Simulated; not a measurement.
Runs of the program on MnSe. Symmetry: Fm-3m, No. 225, cubic system. Conventional cell: a = 5.469 Å, b = 5.469 Å, c = 5.469 Å, α = 90.00°, β = 90.00°, γ = 90.00°. Around Se (site symmetry m-3m) lie 6 Mn at 2.73 Å. Mn (site symmetry m-3m) has 6 Se at 2.73 Å as nearest neighbours. The cell is a database's computed one.

```csv
task,level,cell,k mesh,cutoff (eV),smearing,gap on the mesh (eV),pressure (GPa),moment (μB),relaxed volume (Å³/atom)
relaxation of cell and atoms,BLYP,relaxed,8 × 8 × 8,-,fermi-dirac 0.05 eV,-,0.0,4.70,21.00
single point,PBE,as given,8 × 8 × 8,232,gaussian 0.014 eV,none,(a),(b),-
phonons,PBEsol,as given,6 × 6 × 6,251,fermi-dirac 0.05 eV,none,-,4.64,-
relaxation of cell and atoms,revPBE,relaxed,8 × 8 × 8,-,fermi-dirac 0.05 eV,-,0.0,4.74,20.32
phonons,PBE,as given,6 × 6 × 6,251,fermi-dirac 0.05 eV,none,-,(c),-
```

Alike in all rows: potentials or basis all-electron LAPW, scalar-relativistic; spin collinear, ferromagnetic start; basis error allowed 0.001 eV/atom.

Estimate the missing entries.

(a) -2.5; (b) 4.71; (c) 4.66.

Caveats: a cell with one magnetic atom can't hold antiferromagnetic order, which such compounds often take; semilocal functionals often make such compounds metallic where correlation or magnetic order opens a gap, which also shifts bond lengths (some runs); the k mesh is thin for a metal, which can move the energy by tens of meV per atom (some runs); a metal's response needs a denser mesh (some runs).

A k mesh can miss the band edges, and the runs leave out spin-orbit coupling on Se.

A gap of «none» marks a metal or a gap under the smearing width.

Wall times: PBE single point (2 atoms), 7.4 s; revPBE cell relaxation (2 atoms), 17 s; PBE phonon run, 29 s; PBEsol phonon run, 31 s; BLYP cell relaxation (2 atoms), 34 s. They ran on 2 threads of Arm Neoverse V2. Launch command: `dft run input.yaml --threads 2 --pin off --max-ram 6144MiB --backend cpu --events-out ev --progress --plain --runs-dir out`. Each time covers all that its run computed. The hosts were shared with other jobs. The program was a development build.
